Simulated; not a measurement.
Relaxing Ti$_{9}$Al$_{2}$CrC$_{3}$

Level of theory: DFT PBE, scalar-relativistic, plane waves, PAW. Settings: 420 eV cutoff, 6×6×6 k-mesh, Gaussian smearing of 0.10 eV, collinear spin.

What was changed: 1 of 3 Al sites taken by Cr, cell and atoms relaxed.

Command:

```bash
dft run input.yaml --threads 2 --pin off --max-ram 5120MiB --backend cpu --events-out ev --progress --plain --runs-dir out
```

Input:

```yaml
crystal:
  lattice:
    - [0.0, -4.1823402138, 4.1823402138]
    - [-4.1823402138, 4.1823402138, 0.0]
    - [-4.1823402138, -4.1823402138, -4.1823402138]
  atoms:
    - { symbol: Ti, position: [0.0, 0.5, 0.0], spin: -0.053 }
    - { symbol: Ti, position: [0.6666666667, 0.8333333333, 0.6666666667], spin: -0.053 }
    - { symbol: Ti, position: [0.3333333333, 0.1666666667, 0.3333333333], spin: -0.053 }
    - { symbol: Ti, position: [0.5, 0.5, 0.0], spin: -0.053 }
    - { symbol: Ti, position: [0.1666666667, 0.8333333333, 0.6666666667], spin: -0.053 }
    - { symbol: Ti, position: [0.8333333333, 0.1666666667, 0.3333333333], spin: -0.053 }
    - { symbol: Ti, position: [0.8333333333, 0.6666666667, 0.3333333333], spin: -0.053 }
    - { symbol: Ti, position: [0.5, 1.0, 0.0], spin: -0.053 }
    - { symbol: Ti, position: [0.1666666667, 0.3333333333, 0.6666666667], spin: -0.053 }
    - { symbol: Al, position: [0.3333333333, 0.6666666667, 0.3333333333] }
    - { symbol: Al, position: [0.0, 0.0, 0.0] }
    - { symbol: Cr, position: [0.6666666667, 0.3333333333, 0.6666666667], spin: 3.42 }
    - { symbol: C, position: [0.6666666667, 0.3333333333, 0.1666666667] }
    - { symbol: C, position: [0.3333333333, 0.6666666667, 0.8333333333] }
    - { symbol: C, position: [0.0, 0.0, 0.5] }
basis:
  ecutwfc: 420
kpoints:
  mp_grid: { grid: [6, 6, 6] }
hamiltonian:
  xc: pbe
scf:
  occupations: { method: gaussian, width: 0.1 }
output:
  forces: true
  stress: true
  eigenvalues: true
  populations: true
magnetization:
  spin_polarized: true
relax:
  adjacent_minimum: "off"
  f_tol: 0.015
  max_steps: 60
  cell: { stress_tol: 0.15 }
```

F is the free energy. Steps run on the plane waves of an earlier cell, but the last one, and at times one on the way, on a freshly chosen basis, so a repeated geometry can differ a little in energy.

Steps:

| step | F − F(1) (eV) | largest force component (eV/Å) | V (Å³/atom) | P (GPa) |
| --- | --- | --- | --- | --- |
| 1 | 0.0000 | 0.023 | 14.631 | 0.03 |
| 2 | -0.0008 | 0.015 | 14.634 | -0.02 |
| 3 | -0.0010 | 0.007 | 14.632 | 0.00 |
| 4 | -0.0009 | 0.007 | 14.632 | 0.00 |

Relaxed structure:

```xyz
15
Lattice="0.0000 -4.1833 4.1833 -4.1833 4.1833 0.0000 -4.1808 -4.1808 -4.1808" Properties=species:S:1:pos:R:3 pbc="T T T"
Ti   -2.0870    2.0963    0.0012
Ti   -6.2732   -2.0900    0.0016
Ti   -2.0955   -2.0955   -0.0004
Ti   -2.0870    0.0012    2.0963
Ti   -6.2732    0.0016   -2.0900
Ti   -2.0955   -4.1836    2.0878
Ti   -4.1836   -2.0955    2.0878
Ti   -4.1821    2.0963    2.0963
Ti   -4.1816   -2.0900   -2.0900
Al   -4.1778    0.0055    0.0055
Al   -0.0046   -0.0046   -0.0046
Cr   -4.1816   -4.1816    0.0016
C    -2.0912   -2.0912    2.0920
C    -6.2721   -2.0888   -2.0888
C    -2.0911   -2.0911   -2.0911
```

Symmetry: P-3m1, No. 164, trigonal system. The conventional cell has a = 5.916 Å, b = 5.916 Å, c = 7.241 Å, α = 90.00°, β = 90.00°, γ = 120.00°. Around Ti (site symmetry m) lie 2 C at 2.09 Å. Ti (site symmetry 2/m) has 2 C at 2.09 Å as nearest neighbours. Al (site symmetry 3m) has 12 Ti at 2.96 Å as nearest neighbours. Cr (site symmetry -3m) has 12 Ti at 2.95 to 2.96 Å as nearest neighbours. C (site symmetry -3m) has 6 Ti at 2.09 Å as nearest neighbours. C (site symmetry 3m) has 6 Ti at 2.09 Å as nearest neighbours.

The run converged. It took 95 s on 2 threads of AMD EPYC 9R45 96-Core Processor (Zen 5) (shared host), peak memory 1.3 GiB.